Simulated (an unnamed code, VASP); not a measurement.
# One calculation of InAs, two programs

INCAR

```
PREC = Accurate
ENCUT = 520
EDIFF = 1E-6
ISMEAR = -1
SIGMA = 0.05
LREAL = False
LASPH = True
NELM = 60
ALGO = Normal
ISIF = 2
LWAVE = False
LCHARG = False
METAGGA = R2SCAN
LMIXTAU = True
```

The input KPOINTS:

```
regular mesh
0
Gamma
  7 7 4
```

The input POSCAR:

```
InAs
1.0
    4.3681351502      0.0000000000      0.0000000000
   -2.1840675751      3.7829160072      0.0000000000
    0.0000000000      0.0000000000      7.1820697720
In As
2 2
Direct
    0.3333333333      0.6666666667      0.0005881400
    0.6666666667      0.3333333333      0.5005881400
    0.3333333333      0.6666666667      0.3749118600
    0.6666666667      0.3333333333      0.8749118600
```

File input.yaml:

```yaml
crystal:
  lattice:
    - [4.3681351502, 0.0, 0.0]
    - [-2.1840675751, 3.7829160072, 0.0]
    - [0.0, 0.0, 7.182069772]
  atoms:
    - { symbol: In, position: [0.3333333333, 0.6666666667, 0.00058814] }
    - { symbol: In, position: [0.6666666667, 0.3333333333, 0.50058814] }
    - { symbol: As, position: [0.3333333333, 0.6666666667, 0.37491186] }
    - { symbol: As, position: [0.6666666667, 0.3333333333, 0.87491186] }
hamiltonian:
  xc: r2scan
  pseudopotentials: { kind: paw }
kpoints:
  mp_grid: { grid: [7, 7, 4] }
scf:
  occupations: { method: fermi_dirac, width: 0.05 }
output:
  forces: true
  stress: true
  eigenvalues: true
  write_density: true
  write_potential: true
  elf: true
  volumetric_format: npy
```

Change from the starting cell: volume scaled by 1.04.

Alike in both runs: task single point; functional r2SCAN; k mesh 7 × 7 × 4; occupations fermi-dirac, width 0.05 eV; no spin polarisation.

```csv
,VASP,unnamed code
version,VASP 6.6.1,unnamed code
potentials or method,"VASP PAW PBE potentials, release 64 (In_d, As)",unnamed-code PAW
plane-wave cutoff (eV),520,500
valence electrons in the cell,36,56
```

|  | VASP | unnamed code | unnamed code less VASP |
| --- | --- | --- | --- |
| gap on the k mesh at the Fermi level (eV) | none | none | - |
| pressure (GPa) | -2.1 | -2.1 | +0.02 |

A gap of «none» marks a metal or a gap that the smearing closes. The two sets of potentials don't hold the same shells in valence.

Caveats: the PAW data sets were made with another functional, which shifts forces and pressure a little (VASP); the PAW data sets come from PBE, with cores solved anew for the run's functional, which leaves a small shift of forces and pressure (unnamed code).

Cost of the runs:

|  | VASP | unnamed code |
| --- | --- | --- |
| wall time | not given | 14 s |
| run on | 1 core | 1 thread |
| processor | Intel Xeon 6975P-C (Granite Rapids) | Intel Xeon at 2.3 GHz |
| launch command | `mpirun -np 1 vasp_std > vasp.out` | `dft run input.yaml --threads 1 --pin off --max-ram 3584MiB --backend cpu --events-out ev --progress --plain --runs-dir out` |

Each time is that of a single run on a shared host, so it is rough. A time includes anything else that the run computed. The unnamed code was a development build.
